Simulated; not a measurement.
**ZrRu: further runs on the relaxed cell**

An exercise on one series of results from a longer session: the logs are not shown, and one member is left open.

Program: an electronic-structure code. Level of theory: DFT PBE, scalar-relativistic, plane waves, PAW. These are calculated values, not measurements.

1 further run of the same task is left out (set aside as unsound or not needed).

## Starting point

It takes space group Pm-3m (No. 221, cubic). The conventional cell has a = 3.270 Å, b = 3.270 Å, c = 3.270 Å, α = 90.00°, β = 90.00°, γ = 90.00°. Around Zr (site symmetry m-3m) lie 8 Ru at 2.83 Å. Around Ru (site symmetry m-3m) lie 8 Zr at 2.83 Å.

Coordinates:

```
Zr Ru
1.0
     3.27013    0.00000    0.00000
     0.00000    3.27013    0.00000
     0.00000    0.00000    3.27013
Zr Ru
1 1
Direct
  0.50000 0.50000 0.50000
  0.00000 0.00000 0.00000
```

It is the result of an earlier relaxation at this level (volume 17.48 Å³/atom; gap on the mesh: none (metal)).

The first run:

Input file input.yaml:

```yaml
crystal:
  lattice:
    - [3.2701263218, 0.0, 0.0]
    - [0.0, 3.2701263218, 0.0]
    - [0.0, 0.0, 3.2701263218]
  atoms:
    - { symbol: Zr, position: [0.5, 0.5, 0.5] }
    - { symbol: Ru, position: [0.0, 0.0, 0.0] }
basis:
  ecutwfc: 420
kpoints:
  mp_grid: { grid: [14, 14, 14] }
  band_path:
    path:
      - [[0.0, 0.0, 0.0], [0.0, 0.5, 0.0], [0.5, 0.5, 0.0], [0.0, 0.0, 0.0], [0.5, 0.5, 0.5], [0.0, 0.5, 0.0]]
      - [[0.5, 0.5, 0.5], [0.5, 0.5, 0.0]]
    npoints: 14
hamiltonian:
  xc: pbe
scf:
  occupations: { method: gaussian, width: 0.1 }
  n_extra_bands: 6
output:
  forces: true
  stress: true
  eigenvalues: true
  populations: true
  dos: { projected: true, de: 0.02, nscf_kmesh: { grid: [21, 21, 21] } }
  bader: true
  write_density: true
  write_potential: true
  elf: true
  volumetric_format: npy
```

Command:

```bash
$ dft run input.yaml --threads 1 --pin off --max-ram 2560MiB --backend cpu --events-out ev --progress --plain --runs-dir out
```

Among the steps run: Bands, states and charges; The cell under PBEsol; Relaxing with LDA; The cell under PBE+D3(BJ).

One of the session's tables, all rows but one given; the rest of the session is left out.

It belongs to the step «One structure, several functionals». 

```
functional  a (Å)  b (Å)  c (Å)  volume (Å³/atom)
       PBE  3.270  3.270  3.270             17.48
    PBEsol  3.232  3.232  3.232             16.88
       LDA      ?      ?      ?                 ?
PBE+D3(BJ)  3.236  3.236  3.236             16.95
```

**Question.** Estimate the row for LDA.

**Answer.** a (Å): 3.208; b (Å): 3.208; c (Å): 3.208; volume (Å³/atom): 16.51. In the column «a (Å)» it is the lowest.

Wall-clock times with 2 atoms in the input, where recorded: PBE cell relaxation, 12 s; PBE single point, 27 s; PBEsol cell relaxation, 27 s; PBE+D3(BJ) cell relaxation, 28 s; LDA cell relaxation, 31 s; PBE single point with spin-orbit coupling, 61 s. They ran on one thread of Intel Xeon 6975P-C (Granite Rapids) or Intel Xeon Platinum 8259CL (Skylake/Cascade Lake), where recorded. The times give a sense of scale, and aren't a controlled comparison. Some hosts were shared with other jobs. The program was a development build.
